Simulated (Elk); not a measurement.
# TmSe: eigenvalues along the path

```xyz
2
Lattice="0.0000 2.8200 2.8200 2.8200 0.0000 2.8200 2.8200 2.8200 0.0000" Properties=species:S:1:pos:R:3 pbc="T T T"
Tm    2.8200    2.8200    2.8200
Se    0.0000    0.0000    0.0000
```

Atoms are numbered in the order listed.

The cell comes from COD entry 1538171, which wasn't checked; take it as a given geometry.

Where the f shell is localised, expect the real compound to differ from this run without U.

Runs of this kind can end on a higher state of the open shell or of the magnetic order, so this needn't be the ground state of the method.

No spin–orbit coupling, which matters for the heavy atoms here.

The calculation used DFT, PBE, all-electron APW+lo, Dirac cores, scalar-relativistic bands in Elk 11.2.3 with local patches.

Sampling and basis: a Γ-centred 9×9×9 k mesh, Fermi–Dirac smearing of 0.0272 eV, R·Kmax = 8 on the mean sphere radius, lmax = 10, spin-polarised from start moments Tm1 up, ending with a cell moment of 1.14 μB; no run of a second program bears this one out, and levels, gaps and moments can depend on Elk's basis and start.

Path points, in fractions of the reciprocal vectors: Γ (0.000, 0.000, 0.000), X (0.500, 0.000, 0.500), U (0.625, 0.250, 0.625), K (0.375, 0.375, 0.750), L (0.500, 0.500, 0.500), W (0.500, 0.250, 0.750). Levels in eV from the Fermi level, spin up; bands 10 to 29, counted from the lowest band of the run. The gap is zero.

```
# k(1/Å) point b10 b11 b12 b13 b14 b15 b16 b17 b18 b19 b20 b21 b22 b23 b24 b25 b26 b27 b28 b29
0.000 Γ -14.77 -2.72 -2.71 -2.70 -2.13 -1.09 -1.05 -1.03 -0.58 -0.56 -0.52 1.18 1.18 1.19 1.48 2.29 2.30 7.51 14.84 14.84
0.159 - -14.69 -3.15 -2.78 -2.77 -2.12 -1.10 -1.06 -1.04 -0.77 -0.66 -0.60 1.01 1.52 1.52 1.77 2.35 3.01 7.84 13.57 13.57
0.318 - -14.51 -4.03 -2.93 -2.92 -2.12 -1.12 -1.09 -1.06 -0.95 -0.78 -0.71 0.59 2.10 2.32 2.33 2.52 4.78 8.75 12.11 12.14
0.477 - -14.28 -4.79 -3.10 -3.09 -2.11 -1.13 -1.10 -1.10 -1.02 -0.84 -0.77 0.09 2.50 2.77 3.37 3.37 6.77 9.98 10.01 10.94
0.637 - -14.10 -5.17 -3.23 -3.22 -2.09 -1.15 -1.12 -1.11 -1.06 -0.87 -0.80 -0.38 2.94 3.08 4.44 4.44 7.50 9.04 10.18 10.18
0.796 - -14.01 -5.16 -3.30 -3.30 -2.07 -1.16 -1.13 -1.12 -1.07 -0.87 -0.80 -0.75 3.22 3.38 5.22 5.22 6.32 9.52 10.19 10.19
0.955 - -14.00 -4.95 -3.34 -3.34 -2.05 -1.17 -1.14 -1.11 -1.07 -0.99 -0.87 -0.80 3.04 3.60 5.52 5.52 5.87 9.25 11.16 11.16
1.114 X -14.00 -4.82 -3.35 -3.34 -2.04 -1.17 -1.14 -1.11 -1.08 -1.07 -0.87 -0.80 2.83 3.69 5.57 5.57 5.90 9.00 12.57 12.57
1.245 - -13.97 -4.80 -3.62 -3.41 -2.04 -1.18 -1.15 -1.11 -1.08 -1.07 -0.89 -0.55 3.09 3.90 5.45 5.47 5.87 8.91 12.08 12.54
1.377 - -13.89 -4.74 -4.21 -3.55 -2.05 -1.20 -1.15 -1.11 -1.08 -1.07 -0.94 0.02 3.70 4.48 5.12 5.18 5.84 8.77 11.14 12.16
1.508 U -13.79 -4.85 -4.64 -3.74 -2.05 -1.20 -1.15 -1.11 -1.09 -1.07 -0.99 0.77 4.22 4.63 4.75 5.35 6.05 8.70 10.10 11.90
1.644 - -13.76 -5.03 -4.54 -3.87 -2.05 -1.20 -1.15 -1.12 -1.11 -1.06 -1.01 1.22 3.79 4.20 5.09 5.45 6.67 8.79 9.80 11.14
1.781 - -13.73 -5.14 -4.41 -4.07 -2.05 -1.19 -1.14 -1.13 -1.11 -1.05 -1.02 1.95 2.85 4.10 5.33 5.39 7.59 9.03 9.57 10.13
1.917 - -13.73 -5.14 -4.41 -4.07 -2.05 -1.19 -1.14 -1.13 -1.11 -1.04 -1.03 1.95 2.85 4.10 5.33 5.38 7.60 9.02 9.57 10.13
2.054 - -13.76 -5.03 -4.54 -3.87 -2.05 -1.19 -1.14 -1.13 -1.11 -1.05 -1.00 1.22 3.79 4.20 5.09 5.45 6.68 8.79 9.79 11.14
2.190 K -13.79 -4.85 -4.64 -3.74 -2.05 -1.20 -1.15 -1.13 -1.10 -1.06 -0.98 0.77 4.22 4.63 4.74 5.35 6.05 8.70 10.10 11.90
2.338 - -13.70 -5.41 -4.46 -3.92 -2.05 -1.19 -1.16 -1.13 -1.10 -1.06 -1.01 1.83 3.99 4.13 4.20 6.53 6.56 8.79 9.24 11.03
2.486 - -13.68 -5.70 -4.23 -4.01 -2.06 -1.19 -1.15 -1.13 -1.10 -1.06 -1.02 3.08 3.33 3.48 3.84 6.02 7.92 9.05 9.43 9.68
2.633 - -13.79 -5.65 -3.97 -3.92 -2.07 -1.17 -1.14 -1.12 -1.11 -1.04 -1.00 2.72 2.85 3.38 4.35 4.93 8.04 9.37 9.46 9.47
2.781 - -14.01 -5.27 -3.79 -3.58 -2.08 -1.15 -1.12 -1.11 -1.08 -1.01 -0.98 2.20 2.29 2.92 3.67 5.39 6.49 8.90 9.86 10.96
2.929 - -14.28 -4.61 -3.48 -3.24 -2.10 -1.12 -1.11 -1.09 -0.99 -0.96 -0.93 1.78 1.82 2.45 2.79 4.86 5.00 9.58 9.73 12.03
3.076 - -14.53 -3.80 -3.13 -2.95 -2.12 -1.10 -1.08 -1.07 -0.88 -0.86 -0.79 1.46 1.47 1.85 2.31 3.57 3.69 8.59 11.50 12.70
3.224 - -14.70 -3.04 -2.83 -2.77 -2.12 -1.09 -1.06 -1.05 -0.72 -0.68 -0.62 1.26 1.26 1.39 1.88 2.54 2.70 7.80 13.44 13.79
3.372 Γ -14.77 -2.72 -2.71 -2.70 -2.13 -1.09 -1.05 -1.03 -0.58 -0.56 -0.52 1.18 1.18 1.19 1.48 2.29 2.30 7.51 14.84 14.84
3.533 - -14.69 -3.08 -2.83 -2.82 -2.12 -1.10 -1.06 -1.05 -0.73 -0.68 -0.66 1.24 1.35 1.35 2.04 2.64 2.64 7.85 13.25 13.99
3.693 - -14.48 -3.94 -3.12 -3.12 -2.12 -1.12 -1.08 -1.06 -0.93 -0.86 -0.84 1.32 1.76 1.76 3.26 3.52 3.53 8.76 11.46 12.56
3.854 - -14.18 -4.89 -3.49 -3.49 -2.10 -1.14 -1.12 -1.07 -1.03 -0.97 -0.97 1.52 2.36 2.36 4.51 4.70 4.70 9.13 10.99 10.99
4.015 - -13.86 -5.72 -3.81 -3.81 -2.09 -1.17 -1.14 -1.10 -1.08 -1.03 -1.02 1.90 3.12 3.13 5.14 5.95 5.96 8.70 9.52 9.52
4.176 - -13.60 -6.28 -4.02 -4.02 -2.08 -1.19 -1.16 -1.13 -1.10 -1.05 -1.03 2.45 3.93 3.93 4.66 6.85 6.85 8.56 8.57 9.35
4.337 L -13.50 -6.48 -4.10 -4.10 -2.07 -1.20 -1.16 -1.14 -1.10 -1.06 -1.04 2.86 4.14 4.37 4.37 6.85 6.85 8.56 8.56 9.93
4.468 - -13.52 -6.40 -4.12 -4.08 -2.07 -1.21 -1.15 -1.14 -1.11 -1.05 -1.04 2.81 3.92 4.39 4.52 6.81 6.86 8.54 8.63 9.64
4.599 - -13.57 -6.17 -4.19 -4.04 -2.06 -1.20 -1.14 -1.14 -1.11 -1.05 -1.04 2.69 3.37 4.55 4.91 6.37 6.85 8.62 8.91 9.40
4.730 - -13.64 -5.81 -4.27 -4.01 -2.05 -1.19 -1.14 -1.13 -1.11 -1.05 -1.04 2.56 2.82 4.75 5.31 5.57 6.90 8.95 9.07 9.59
4.862 - -13.70 -5.38 -4.34 -4.05 -2.05 -1.18 -1.14 -1.14 -1.11 -1.04 -1.04 2.45 2.45 4.46 5.27 5.41 7.40 9.09 9.42 9.80
4.993 - -13.75 -4.93 -4.39 -4.20 -2.05 -1.18 -1.15 -1.14 -1.11 -1.04 -1.02 2.34 2.38 3.76 5.30 5.49 8.15 9.12 9.73 9.80
5.124 W -13.77 -4.62 -4.41 -4.41 -2.04 -1.19 -1.14 -1.14 -1.12 -1.05 -1.01 2.36 2.36 3.44 5.25 5.59 8.57 9.13 9.75 9.75
5.264 - -13.81 -4.60 -4.46 -4.14 -2.04 -1.18 -1.15 -1.15 -1.11 -1.06 -0.98 1.24 3.40 3.53 5.25 5.59 7.06 9.21 10.46 10.62
5.403 - -13.89 -4.73 -4.04 -3.82 -2.04 -1.17 -1.15 -1.14 -1.11 -1.06 -0.94 0.25 3.28 4.59 4.86 5.58 5.96 8.93 11.26 11.90
5.542 - -13.97 -4.80 -3.56 -3.50 -2.05 -1.17 -1.14 -1.13 -1.11 -1.07 -0.88 -0.50 3.05 3.97 5.32 5.57 5.87 8.92 12.08 12.46
5.681 X -14.00 -4.82 -3.35 -3.34 -2.04 -1.17 -1.14 -1.11 -1.08 -1.07 -0.87 -0.80 2.83 3.69 5.57 5.57 5.90 9.00 12.57 12.57
```

Time and hardware: the Elk run behind this (2 atoms in its input) took 4.9 min of wall time on one thread (processor not recorded).
